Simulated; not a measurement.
**CaS: a single-point run**

Wanted: a converged single-point run for CaS, and a check of what comes out. The structure is shown as the input types it.

The COD entry's cell or inner coordinates are ideal or old and differ from later refinements, so a difference from it is no clean test against experiment.

Method: density functional or hybrid calculation with the settings of its input, plane waves (as first typed).

6 further runs of the same task are left out: 1 for a known fault of the program, 5 that didn't finish.

**1. The starting structure**

The structure is cubic, space group Fm-3m (No. 225). The conventional cell has a = 5.696 Å, b = 5.696 Å, c = 5.696 Å, α = 90.00°, β = 90.00°, γ = 90.00°. Ca (site symmetry m-3m) is surrounded by 6 S at 2.85 Å. S (site symmetry m-3m) has 6 Ca at 2.85 Å as nearest neighbours.

Structure file:

```
Ca S
1.0
     0.00000    2.84794    2.84794
     2.84794    0.00000    2.84794
     2.84794    2.84794    0.00000
Ca S
1 1
Direct
  0.00000 0.00000 0.00000
  0.50000 0.50000 0.50000
```

**2. The calculation**

Input file input.yaml:

```yaml
crystal:
  lattice:
    - [0.0, 2.8479357439, 2.8479357439]
    - [2.8479357439, 0.0, 2.8479357439]
    - [2.8479357439, 2.8479357439, 0.0]
  atoms:
    - { symbol: Ca, position: [0.0, 0.0, 0.0] }
    - { symbol: S, position: [0.5, 0.5, 0.5] }
kpoints:
  mp_grid: { grid: [6, 6, 6] }
hamiltonian:
  xc: r2scan
scf:
  occupations: { method: fixed }
  n_extra_bands: 4
  convergence: { dr2_threshold: 0.01 }
  max_iter: 61
output:
  forces: true
  stress: true
  eigenvalues: true
```

Launch:

```
> dft run input.yaml --threads 4 --pin off --max-ram 3686MiB --backend cpu --events-out ev --progress --plain --runs-dir out
```

**Question.** How will this run end, and is anything wrong with its input?

This run ends as converged, with warnings (force scf threshold loose, stress scf threshold loose). Its log warns: «scf.convergence.dr2_threshold = 1e-2 eV is looser than this run's default, which is 1e-7 eV or tighter. The error in the forces grows as the threshold's square root ...»

The threshold asked is loose, but the program put off the close and ended at dr2 = 2.1e-9, so little accuracy was lost here.

Run again and compare: delete scf.convergence.dr2_threshold (the default then holds).

Cost: of two timed runs behind this (inputs of 2 atoms), the shorter needed 2.4 s of wall time and the longer 2.8 s, on 4 threads (processor not recorded). Of these: r2SCAN single point, 2.8 s. The program was a development build.
